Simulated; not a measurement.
Set up this calculation, as the native input.

```yaml
Task: relaxation of cell and atoms
Functional: PBEsol
Potentials_or_basis: built-in PAW
Cutoff: "420 eV (not typed: the program's choice for these potentials)"
k_mesh: 8 × 7 × 4
Occupations: fermi-dirac, width 0.05 eV
Spin: no spin polarisation
```

Crystal: Ta2O5.

```
Ta O
1.0
     3.40078    0.00000    0.00000
    -0.00806    3.86025    0.00000
    -0.69986   -0.10829    8.18171
Ta O
2 5
Direct
  0.51129 0.99623 0.53826
  0.90726 0.00856 0.98015
  0.58029 0.00034 0.77399
  0.98289 0.98619 0.43012
  0.47247 0.00858 0.10143
  0.49368 0.49348 0.54791
  0.99212 0.50661 0.95813
```

The cell comes from a database or a generator and needn't be the stable form of this composition.

The input as run:

input.yaml

```yaml
crystal:
  lattice:
    - [3.4007806779, 0.0, 0.0]
    - [-0.0080609508, 3.8602487442, 0.0]
    - [-0.6998625593, -0.108290223, 8.1817118196]
  atoms:
    - { symbol: Ta, position: [0.511287, 0.996231, 0.538261] }
    - { symbol: Ta, position: [0.907262, 0.008562, 0.980151] }
    - { symbol: O, position: [0.580289, 0.000344, 0.773994] }
    - { symbol: O, position: [0.982889, 0.986187, 0.430121] }
    - { symbol: O, position: [0.472474, 0.00858, 0.101431] }
    - { symbol: O, position: [0.493677, 0.493482, 0.54791] }
    - { symbol: O, position: [0.992122, 0.506614, 0.958132] }
hamiltonian:
  xc: pbesol
  pseudopotentials: { kind: paw }
kpoints:
  mp_grid: { grid: [8, 7, 4] }
scf:
  occupations: { method: fermi_dirac, width: 0.05 }
output:
  forces: true
  stress: true
  eigenvalues: true
  write_density: true
  write_potential: true
  elf: true
  volumetric_format: npy
relax:
  f_tol: 0.01
  max_steps: 40
  cell: { stress_tol: 0.05 }
```

Potentials or basis: built-in PAW.

Command:

```bash
$ dft run input.yaml --threads 4 --pin off --max-ram 11264MiB --backend cpu --events-out ev --progress --plain --runs-dir out
```

Results of the run:

The relaxed volume is 13.78 Å³/atom and the relaxed cell is a = 3.838 Å, b = 3.870 Å, c = 6.768 Å, α = 90.25°, β = 106.34°, γ = 90.00°. The space group after relaxing (to 0.05 Å) is C2/m (No. 12) and the energy gained by relaxing is 167.4 meV/atom. The ionic steps are 24 and the pressure after relaxing is 0.0 GPa. The band gap on the k mesh is 2.28 eV, indirect (least direct gap 2.92 eV).

Caveat: odd divisions of the mesh miss points on the zone boundary, where band edges often lie, so the gap on the mesh can be too wide; the plane-wave basis is chosen anew once the cell has moved, so the energies of steps on either side of that aren't comparable; the pressure holds a Pulay correction of +0.7 GPa for the finite cutoff; spin-orbit coupling is left out, which moves the levels of the heavy elements; the PAW data sets come from PBE, with cores solved anew for the run's functional, which leaves a small shift of forces and pressure.

Run time: 5.6 min on 4 threads of Arm Neoverse V2, on a shared host, peak memory 0.65 GiB.
